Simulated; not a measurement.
**Re2C: experiment and calculation**

**Experimental background.**

From “Novel rhenium carbides at 200 GPa”, 2020, arxiv:2002.01221, for a bulk crystal of Re2C: bulk modulus 375 ± 15 GPa.

The runs below are set against these values where they give the same quantity.

The calculation used an electronic-structure code, DFT PBEsol, scalar-relativistic, plane waves, PAW.

Plane waves to 420 eV, a k mesh through Γ of 12×12×4 on the computed 6-atom cell and Gaussian smearing (0.10 eV); no spin polarisation.

Relaxed structure, symmetry kept:

```yaml
crystal:
  lattice:
    - [2.83482, 0.00000, 0.00000]
    - [-1.41741, 2.45502, 0.00000]
    - [0.00000, 0.00000, 9.82098]
  atoms:
    - { symbol: Re, position: [0.33333, 0.66667, 0.60837] }
    - { symbol: Re, position: [0.66667, 0.33333, 0.10837] }
    - { symbol: Re, position: [0.66667, 0.33333, 0.39163] }
    - { symbol: Re, position: [0.33333, 0.66667, 0.89163] }
    - { symbol: C, position: [0.33333, 0.66667, 0.25000] }
    - { symbol: C, position: [0.66667, 0.33333, 0.75000] }
```

```
Space group                                                       : P6_3/mmc (No. 194)
Volume per atom                                                   : 11.39 Å³
Formation energy from the elements' standard states (uncorrected) : -0.118 eV/atom
Kohn–Sham band gap                                                : none (metal)
Density of states at the Fermi level                              : 1.46 states/eV per cell
Löwdin character within 0.5 eV of the Fermi level                 : Re 5d 85 %, C 2p 11 %
Bulk modulus                                                      : 426 GPa
Its pressure derivative                                           : 4.5
```

Spin-orbit coupling is left out, which matters for the bands of heavy elements.

Measured bulk modulus of Re2C: 375 GPa (the paper above). This calculation gives 426 GPa (+13.7 %). The calculation is for 0 K without zero-point motion.

Run times: 11 of the runs behind this (inputs of 2 to 6 atoms) took 0.39 to 47 s of wall time each (median 23 s), on 1 to 4 threads of Arm Neoverse V1 or Arm Neoverse V2 (where recorded). Of these: PBEsol fixed-volume relaxation (7 runs), 15 to 25 s each on 2 threads; PBEsol cell relaxation, 28 s on 2 threads; PBEsol single point, 47 s on 2 threads. The times give a sense of scale, and aren't a controlled comparison. Some hosts were shared, so the times are rough. The program was a development build.
